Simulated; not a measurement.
SrMg2Sb2:

```
CELL_PARAMETERS angstrom
4.70000 0.00000 0.00000
-2.35000 4.07032 0.00000
0.00000 0.00000 7.83000
ATOMIC_POSITIONS crystal
Sb 0.66667 0.33333 0.74290
Sb 0.33333 0.66667 0.25710
Sr 0.00000 0.00000 0.00000
Mg 0.66667 0.33333 0.37140
Mg 0.33333 0.66667 0.62860
```

- Program: an electronic-structure code
- Task: single point
- Functional: PBE
- Potentials or basis: built-in PAW
- Cutoff: 420 eV (not typed: the program's choice for these potentials)
- k mesh: 7 × 7 × 4
- Occupations: fermi-dirac, width 0.05 eV
- Spin: no spin polarisation

On this cell: pressure 1.1 GPa; largest force 0.076 eV/Å; band gap on the k mesh 1.04 eV, indirect (least direct gap 1.62 eV).

The same run follows on a disturbed copy (atoms moved at random, drawn with an rms of 0.05 Å):

```xyz
5
Lattice="4.7000 0.0000 0.0000 -2.3500 4.0703 0.0000 0.0000 0.0000 7.8300" Properties=species:S:1:pos:R:3 pbc="T T T"
Sb    2.3945    1.3621    5.8453
Sb    0.0071    2.7438    2.0113
Sr   -0.0046    0.0005    0.0141
Mg    2.3178    1.3717    2.8636
Mg    0.0035    2.7028    4.8951
```

Question: What does the disturbed cell give?

Answer: The energy moves by +4.0 meV/atom; pressure 1.1 GPa; largest force 0.327 eV/Å; band gap on the k mesh 1.01 eV, indirect (least direct gap 1.55 eV).

Forces on the atoms (eV/Å):
```
Sb  -0.211 -0.052 -0.158
Sb  -0.143 -0.094 -0.115
Sr   0.068  0.038 -0.141
Mg   0.168  0.036  0.279
Mg   0.118  0.072  0.135
```

Stress tensor (GPa, compression positive):
```
 1.30 -0.05  0.01
-0.05  1.25 -0.04
 0.01 -0.04  0.73
```

Caveats: odd divisions of the mesh miss points on the zone boundary, where band edges often lie, so the gap on the mesh can be too wide; spin-orbit coupling is left out, which moves the levels of the heavy elements.

A k mesh can miss the band edges.

Cost: of two timed runs behind this (PBE single point; inputs of 5 atoms), the shorter needed 4 s of wall time and the longer 17 s, on 2 threads of AMD EPYC 7B13 (Zen 3). Launch command: `dft run input.yaml --threads 2 --pin off --max-ram 5120MiB --backend cpu --events-out ev --progress --plain --runs-dir out`. The hosts were shared, and the program was a development build.
